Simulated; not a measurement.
This script for a check of forces and pressure against finite differences of GaAs (distorted cell) with the DFT code, driven from Python holds a mistake.

The script, `run_fdcheck.py`:
```python
"""Do the forces of GaAs match the slope of the free energy, distorted."""

import argparse
import warnings

import dft as az
import numpy as np

parser = argparse.ArgumentParser(description="Do the forces of GaAs match the slope of the free energy, distorted.")
parser.add_argument("--xc", default="pbe", help="exchange-correlation functional")
parser.add_argument("--ecut", type=float, required=True, help="plane-wave cutoff (eV)")
parser.add_argument("--kmesh", type=int, nargs=3, required=True, help="k-point sampling")
parser.add_argument("--scf-tol", type=float, default=1e-09, help="SCF tolerance (eV)")
args = parser.parse_args()

vectors0 = np.array([
    [2.73641, -0.04932, -0.05313],
    [-0.09716, 5.16047, 0.0009],
    [-0.05606, 0.00048, 2.80242],
])
sites = [
    ("Ga", (0.98554, 0.50648, 0.63406)),
    ("As", (0.99662, 0.99128, 0.03318)),
]


def on_lattice(cell):
    crystal = az.Crystal(lattice=az.Lattice.of(cell))
    for symbol, position in sites:
        crystal = crystal.atom(symbol, position)
    return crystal

warnings.simplefilter("ignore", az.DeckWarning)

def solve(crystal):
    return (
        crystal.calculation()
        .functional(args.xc)
        .occupations(az.OccupationsMethod.FIXED)
        .basis(args.ecut, xc_grid=2)
        .kpoints(*args.kmesh)
        .scf(tolerance=args.scf_tol)
        .forces()
        .stress()
        .run(threads=1)
    ).report


centre = solve(on_lattice(vectors0))
start = on_lattice(vectors0)
# move one atom both ways along a Cartesian axis
print(f"force on atom 0 along z: analytic {centre['forces_ev_ang'][0][2]:.4f} eV/A")
for h in (0.005, 0.02):
    shift = np.eye(3)[2] * h @ np.linalg.inv(vectors0)
    plus, minus = (solve(start.move(0, to=np.array(sites[0][1]) + sign * shift))["lagrangian_ev"] for sign in (1, -1))
    print(f"  step {h} A: numerical {-(plus - minus) / (2 * h):.4f} eV/A")
# P = -dF/dV; the difference feels the change of the plane-wave count with the cell
volume = abs(np.linalg.det(vectors0))
larger, smaller = (solve(on_lattice(vectors0 * (1 + sign * 0.005) ** (1 / 3)))["lagrangian_ev"] for sign in (1, -1))
numerical = -(larger - smaller) / (0.01 * volume) * 160.21766
print(f"pressure: analytic {np.trace(centre['stress_gpa']) / 3:.3f}, numerical {numerical:.3f} GPa")
```

Output of `python run_fdcheck.py --ecut 540.0 --kmesh 6 4 6`:
```text
RunWarning: iter 1: σ=0 fill of 14 bands saw a band overlap (occupied 14.3373 eV > unoccupied 8.6477 eV) — on an unconverged iterate often a transient of an unconverged empty band; one that stands at the close is told there (band_overlap_at_count); if the run fails to converge, the spectrum is likely genuinely [...]
RunWarning: the bands overlap at the fill by count (14 filled at each k-point of a channel): the highest filled level, 14.576012 eV at k-index 4, stands 5.9424 eV over the lowest empty one, 8.633599 eV at k-index 3, so that a fill of the lowest levels lies lower and no gap is reported. A metal, or a carrier in a [...]
force on atom 0 along z: analytic -0.0726 eV/A
  step 0.005 A: numerical -0.0726 eV/A
  step 0.02 A: numerical -0.0724 eV/A
pressure: analytic 3.113, numerical 3.114 GPa
```
(Warnings from the package without file and line, shortened, repeats left out.)

The script ran to its end, but the result can't be trusted. Why?

The fault: fixed occupations, though the bands overlap at this level of theory. The change:

```diff
--- before
+++ after
@@ -10,5 +10,7 @@
 parser.add_argument("--xc", default="pbe", help="exchange-correlation functional")
-parser.add_argument("--ecut", type=float, required=True, help="plane-wave cutoff (eV)")
+parser.add_argument("--filling", required=True, help="how the bands are filled")
+parser.add_argument("--width-ev", type=float, required=True, help="smearing width (eV)")
+parser.add_argument("--ecut", type=float, default=540.0, help="plane-wave cutoff (eV)")
 parser.add_argument("--kmesh", type=int, nargs=3, required=True, help="k-point sampling")
-parser.add_argument("--scf-tol", type=float, default=1e-09, help="SCF tolerance (eV)")
+parser.add_argument("--scf-tol", type=float, required=True, help="SCF tolerance (eV)")
 args = parser.parse_args()
@@ -38,3 +40,3 @@
         .functional(args.xc)
-        .occupations(az.OccupationsMethod.FIXED)
+        .occupations(args.filling, width=args.width_ev)
         .basis(args.ecut, xc_grid=2)
```

After the fix:

Output of `python run_fdcheck.py --filling fermi_dirac --width-ev 0.05 --kmesh 6 4 6 --scf-tol 1e-09`:
```text
force on atom 0 along z: analytic 0.0521 eV/A
  step 0.005 A: numerical 0.0521 eV/A
  step 0.02 A: numerical 0.0520 eV/A
pressure: analytic 0.574, numerical 0.576 GPa
```

The mesh is modest for a metal, so energies can be off by several to tens of meV an atom and pressures by half a GPa or more; differences at equal mesh fare better. The program warned that this SCF threshold is loose for forces or stresses. Pressure is positive in compression. The cell is a database structure, distorted on purpose. The central difference errs as the square of the step, so the shorter step is the fairer test; what remains comes from the finite grid and the SCF threshold. The script silences the warnings on its input, which a real study should read. It ran for 57 s on 1 thread of Intel(R) Xeon(R) Processor @ 2.30GHz, on a shared host, peak memory 0.58 GiB.
